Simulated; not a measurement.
Here is a calculation.

input.yaml

```yaml
crystal:
  lattice:
    - [3.91, 0.0, 0.0]
    - [-1.955, 3.3861593288, 0.0]
    - [0.0, 0.0, 6.42]
  atoms:
    - { symbol: Cu, position: [0.6666666667, 0.3333333333, 0.5] }
    - { symbol: Cu, position: [0.3333333333, 0.6666666667, 0.0] }
    - { symbol: Cl, position: [0.6666666667, 0.3333333333, 0.885] }
    - { symbol: Cl, position: [0.3333333333, 0.6666666667, 0.385] }
hamiltonian:
  xc: lda
  pseudopotentials: { kind: paw }
kpoints:
  mp_grid: { grid: [8, 8, 4] }
  band_path:
    path:
      - [[0.0, 0.0, 0.0], [0.5, 0.0, 0.0], [0.3333333333, 0.3333333333, 0.0], [0.0, 0.0, 0.0], [0.0, 0.0, 0.5], [0.5, 0.0, 0.5], [0.3333333333, 0.3333333333, 0.5], [0.0, 0.0, 0.5]]
      - [[0.5, 0.0, 0.5], [0.5, 0.0, 0.0]]
      - [[0.3333333333, 0.3333333333, 0.0], [0.3333333333, 0.3333333333, 0.5]]
    npoints: 14
scf:
  occupations: { method: fermi_dirac, width: 0.05 }
  n_extra_bands: 10
output:
  forces: true
  stress: true
  eigenvalues: true
  fatbands: true
  write_density: true
  write_potential: true
  elf: true
  volumetric_format: npy
```

Potentials or basis: built-in PAW.

Launch:

```sh
$ dft run input.yaml --threads 2 --pin off --max-ram 5632MiB --backend cpu --events-out ev --progress --plain --runs-dir out
```

Task: What does it give for the band gap on the k mesh?

Result: 0.30 eV, direct.

Task: Estimate the largest force.

Result: 0.009 eV/Å.

Levels at the corners of the path, in eV from the valence-band top:
```csv
point,band 23,band 24,band 25,band 26,band 27,band 28,band 29,band 30
Γ,-0.43,-0.23,0.00,0.00,0.30,2.40,6.35,6.53
M,-1.03,-1.03,-0.59,-0.58,3.09,3.77,4.64,5.42
K,-1.01,-0.99,-0.80,-0.80,4.35,4.35,4.59,6.28
Γ,-0.43,-0.23,0.00,0.00,0.30,2.40,6.35,6.53
A,-0.23,-0.23,-0.23,-0.23,1.91,1.91,5.59,5.59
L,-0.81,-0.81,-0.79,-0.79,3.14,3.14,5.04,5.04
H,-1.09,-1.09,-0.77,-0.77,4.09,4.09,5.58,5.58
A,-0.23,-0.23,-0.23,-0.23,1.91,1.91,5.59,5.59
L,-0.81,-0.81,-0.79,-0.79,3.14,3.14,5.04,5.04
M,-1.03,-1.03,-0.59,-0.58,3.09,3.77,4.64,5.42
K,-1.01,-0.99,-0.80,-0.80,4.35,4.35,4.59,6.28
H,-1.09,-1.09,-0.77,-0.77,4.09,4.09,5.58,5.58
```

Caveat: the PAW data sets come from PBE, with cores solved anew for the run's functional, which leaves a small shift of forces and pressure. LDA gaps usually lie below the measured ones, often by a third to a half.
